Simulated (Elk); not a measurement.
An Elk run on Sb with settings drawn from a wide range, so not all are converged; totals and levels move with the basis, and no second program has checked them. These are results of Elk 11.2.3 with local patches, DFT, AM05, all-electron APW+lo, Dirac cores, scalar-relativistic bands, not measurements. Elk's input is in atomic units.

Command: `OMP_NUM_THREADS=1 elk` The run took about 14 s on 1 thread of a shared machine.

```
tasks
  0
  110
  115
  195

xctype
  30

rgkmax
  7

gmaxvr
  16

lmaxapw
  8

lmaxo
  8

lmaxi
  4

nrmtscf
  1

nempty
  8

epspot
  1e-05

epsengy
  0.0001

maxscl
  60

swidth
  0.0005

stype
  3

lradstp
  4

mixtype
  3

hmaxvr
  4

tforce
  .true.

sppath
  './'

avec
  6.37559733338 0.00000000000 0.00000000000
  -3.18779866669 5.52142925500 0.00000000000
  0.00000000000 0.00000000000 10.01332554162

atoms
  1
  'Sb.in'
  2
  0.333333333300 0.666666666700 0.250000000000   0.000 0.000 0.000
  0.666666666700 0.333333333300 0.750000000000   0.000 0.000 0.000

ngridk
  9 9 5
```

Muffin-tin radii in the species files: Sb 2.47 bohr.

The cell comes from COD entry 9013011, which wasn't checked; take it as a given geometry. The listed cell was then made from it by scaling, straining or moving an atom.

No spin–orbit coupling, which matters for the heavy atoms here.

**Question.** What does the run give?

**Answer.** It converged; total energy -12956.7504 Ha, charge error 0.0032 e; sphere charges Sb1 48.55, Sb2 48.55 e; gap none; Sb1 core levels 1s 30248.4, 2s 4598.8, 2p1/2 4303.4, 2p3/2 4052.0, 3s 897.7, 3p1/2 776.9, 3p3/2 730.5, 3d3/2 516.8, 3d5/2 507.2, 4s 144.1, 4p1/2 103.2, 4p3/2 94.6 eV below the Fermi level; 14 SCF iterations.
